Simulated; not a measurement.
## Te₂Mo (P6_3/mmc): LDA against PBEsol and r²SCAN

```
Te Mo
1.0
     3.47300    0.00000    0.00000
    -1.73650    3.00771    0.00000
     0.00000    0.00000   13.77545
Te Mo
4 2
Direct
  0.33333 0.66667 0.61962
  0.66667 0.33333 0.11962
  0.33333 0.66667 0.88038
  0.66667 0.33333 0.38038
  0.33333 0.66667 0.25000
  0.66667 0.33333 0.75000
```

This cell (23.98 Å³ an atom) was relaxed by PAW under LDA, and each functional gets its own cell relaxed so. Quantity: harmonic phonons by finite displacements (no LO-TO term; negative means unstable), on a 1×1×1 q mesh.

Runs: (1) LDA, all-electron LAPW, scalar-relativistic; k mesh 6×6×2, fixed occupations, basis error target 1 meV/atom. (2) PBEsol, all-electron LAPW, scalar-relativistic; k mesh 6×6×2, fixed occupations, basis error target 1 meV/atom. (3) r²SCAN, all-electron LAPW, scalar-relativistic; k mesh 6×6×2, fixed occupations, basis error target 1 meV/atom.

Under LDA: highest mode = 296 cm⁻¹, lowest optical at Γ = 28.4 cm⁻¹.

Task: Which way does PBEsol move the volume, and by how much?

Result: a = 3.494, c = 14.009 Å, 24.69 Å³ an atom: 2.9 % larger.

Task: What does PBEsol give for these quantities?

Result: 

| quantity | LDA | PBEsol | change |
| --- | --- | --- | --- |
| highest mode | 296 cm⁻¹ | 292 cm⁻¹ | -2 % |
| lowest optical at Γ | 28.4 cm⁻¹ | 25.5 cm⁻¹ | -10 % |

Task: Which way does r²SCAN move the volume, and by how much?

Result: a = 3.564, c = 14.725 Å, 26.99 Å³ an atom: 12.5 % larger.

Task: What does r²SCAN give for these quantities?

Result: 

```json
{"quantity": "highest mode", "LDA": "296 cm⁻¹", "r²SCAN": "291 cm⁻¹", "change": "-2 %"}
{"quantity": "lowest optical at Γ", "LDA": "28.4 cm⁻¹", "r²SCAN": "16.8 cm⁻¹", "change": "-41 %"}
```

Keep in mind: no dispersion correction, so the spacing and stiffness between layers or molecules are poor; zone-boundary modes aren't tested.

Wall time of the runs, where recorded: r2SCAN phonon run, 7.2 min on 2 threads of Intel Xeon Platinum 8175M (Skylake/Cascade Lake); PBEsol phonon run, 7.5 min on 2 threads of Arm Neoverse V1; LDA phonon run, 7.6 min on 2 threads of Arm Neoverse V1. Launch command: `dft run input.yaml --threads 2 --pin off --max-ram 6144MiB --backend cpu --events-out ev --progress --plain --runs-dir out`. This isn't a like-for-like benchmark. The hosts were shared, so the times are rough. The program was a development build.
